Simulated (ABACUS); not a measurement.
Runs of ABACUS 3.10.1 on Pd. The structure is cubic, space group Fm-3m (No. 225). The conventional cell has a = 3.893 Å, b = 3.893 Å, c = 3.893 Å, α = 90.00°, β = 90.00°, γ = 90.00°. Pd (site symmetry m-3m) has 12 Pd at 2.75 Å as nearest neighbours. 

```tsv
task	level	potentials or basis	cell	k mesh	cutoff (eV)	SCF threshold on the density	eigensolver	symmetry key	max steps of the relaxation	force threshold	gap on the mesh (eV)	pressure (GPa)
single point	revTPSS	SG15 ONCV 1.2 PBE, plane waves	as given	8 × 8 × 8	1293	1e-08	dav	1	-	-	none	-2.5
single point	TASK	SG15 ONCV 1.2 PBE, plane waves	as given	8 × 8 × 8	1293	1e-08	dav	1	-	-	none	505.1
single point	PW91	GBRV ultrasoft 1.5 PBE, plane waves	as given	10 × 10 × 10	544	1e-08	dav	1	-	-	none	(a)
relaxation of cell and atoms	PW91	GBRV ultrasoft 1.5 PBE, plane waves	relaxed	10 × 10 × 10	544	1e-08	dav	1	60	0.01 eV/Å	none	0.0
```

Alike in all rows: no spin polarisation; smearing fermi-dirac 0.05 eV.

Task: Estimate the missing entries.

Result: (a) 7.8.

Caveats: the potentials were made for another functional, which shifts forces and pressure; the pressure on the cell as given is tens of GPa (some runs).

A k mesh can miss the band edges, and the runs leave out spin-orbit coupling on Pd.

A gap of «none» marks a metal or a gap under the smearing width.

The runs don't all hold the same shells in valence.

Wall time of the runs: PW91 band structure, 5.1 s; PW91 cell relaxation, 19 s; TASK band structure, 26 s; revTPSS band structure, 27 s. They ran on 4 MPI ranks of Intel Xeon 6975P-C (Granite Rapids) or Intel Xeon Platinum 8488C (Sapphire Rapids). This isn't a like-for-like benchmark. The hosts were shared with other jobs.
